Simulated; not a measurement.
Ti₂CuS₄, a database entry at a rescaled volume

```
Cu Ti S
1.0
     0.00000    4.97413    4.97413
     4.97413    0.00000    4.97413
     4.97413    4.97413    0.00000
Cu Ti S
2 4 8
Direct
  0.12500 0.12500 0.12500
  0.87500 0.87500 0.87500
  0.50000 0.50000 0.50000
  0.00000 0.50000 0.50000
  0.50000 0.50000 0.00000
  0.50000 0.00000 0.50000
  0.25525 0.25525 0.25525
  0.26575 0.74475 0.74475
  0.25525 0.25525 0.73425
  0.74475 0.26575 0.74475
  0.73425 0.25525 0.25525
  0.74475 0.74475 0.74475
  0.25525 0.73425 0.25525
  0.74475 0.74475 0.26575
```

Single point with r2SCAN, no spin polarisation. Cutoff 500 eV, PAW datasets, 6×6×6 Γ-centred k mesh, fermi-dirac filling (width 0.1 eV).

Problem. What is the formation energy?

Solution. -1.36 eV an atom against the elements' usual phases (free molecules for gases, crystals otherwise, with no correction for O₂ or N₂), so it is bound against them; other compounds may still compete. Relaxing would lower it.

Problem. Is there a gap?

Solution. It is a metal, with about 7.6 states/eV a cell as the mean within 0.25 eV of the Fermi level, mostly Ti d (81 %).

Problem. Describe some of the short contacts.

Solution. Cu–S at 2.24 Å: least valence density 0.56 e/Å³ and ELF 0.23 there. Ti–S at 2.44 Å: least valence density 0.44 e/Å³ and ELF 0.26 there. These are pseudo-fields; inside the PAW spheres they differ from the all-electron ones.

Problem. Is the cell too large or too small?

Solution. The pressure is 1.4 GPa (compression positive), so with the atoms held at these fractions the cell would first expand.

Problem. Where is the largest force?

Solution. The largest is on S11 (and as large on other atoms): 0.23 eV/Å, components (-0.14, 0.14, 0.14). It makes 0° with the line to a nearest neighbour, Cu1 at 2.24 Å, pointing towards it.

Problem. Give the Bader charges.

Solution. Bader charges in e: Ti +1.80, Cu +0.61, S -1.05. In the mean Ti gives up most and S takes most.

Origin: a database entry at a rescaled volume. Caveats: many states at the Fermi level without spin polarisation, so a magnetic state may lie lower.

Cost: the run behind this (14 atoms in its input) needed 4.4 min on one thread (processor not recorded). The program was a development build.
